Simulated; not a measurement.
Crystal: Ti2GeC.

```xyz
8
Lattice="3.0873 0.0000 0.0000 -1.5436 2.6737 0.0000 0.0000 0.0000 12.9156" Properties=species:S:1:pos:R:3 pbc="T T T"
Ge    0.0000    1.7824    9.6867
Ge    1.5436    0.8912    3.2289
Ti    1.5436    0.8912   11.7617
Ti    0.0000    1.7824    1.1539
Ti    0.0000    1.7824    5.3039
Ti    1.5436    0.8912    7.6117
C     0.0000    0.0000    0.0000
C     0.0000    0.0000    6.4578
```

The cell is a database's computed one.

- Program: an electronic-structure code
- Task: relaxation of cell and atoms
- Functional: revPBE
- Potentials or basis: built-in PAW
- Cutoff: 420 eV (not typed: the program's choice for these potentials)
- k mesh: 10 × 10 × 2
- Occupations: fermi-dirac, width 0.05 eV
- Spin: no spin polarisation

At the start: volume 13.33 Å³/atom.

Task: How do energy, volume and symmetry change on relaxing?

Result: It ends after 6 steps and the volume is 13.66 Å³/atom (+2.5 %); space group P6_3/mmc (No. 194, to 0.05 Å).

Step by step:
| step | energy change (eV) | largest force (eV/Å) | volume (Å³) |
| --- | --- | --- | --- |
| 1 | 0.0000 | 0.1068 | 106.61 |
| 2 | -0.0280 | 0.1536 | 110.32 |
| 3 | -0.0367 | 0.0116 | 109.34 |
| 4 | -0.0367 | 0.0049 | 109.32 |
| 5 | -0.0368 | 0.0002 | 109.31 |
| 6 | -0.0387 | 0.0000 | 109.31 |

Final structure:
```
CELL_PARAMETERS angstrom
3.10326 0.00000 0.00000
-1.55163 2.68750 0.00000
0.00000 0.00000 13.10709
ATOMIC_POSITIONS crystal
Ge 0.33333 0.66667 0.75000
Ge 0.66667 0.33333 0.25000
Ti 0.66667 0.33333 0.91181
Ti 0.33333 0.66667 0.08819
Ti 0.33333 0.66667 0.41181
Ti 0.66667 0.33333 0.58819
C 0.00000 0.00000 0.00000
C 0.00000 0.00000 0.50000
```

Caveat: the plane-wave basis is chosen anew once the cell has moved, so the energies of steps on either side of that aren't comparable; the PAW data sets come from PBE, with cores solved anew for the run's functional, which leaves a small shift of forces and pressure.

The revPBE cell relaxation behind this (8 atoms in its input) took 17 s of wall time on 4 threads of Arm Neoverse V2, with a peak memory of 0.44 GiB. Launch command: `dft run input.yaml --threads 4 --pin off --max-ram 11264MiB --backend cpu --events-out ev --progress --plain --runs-dir out`. The host was shared with other jobs. The program was a development build.
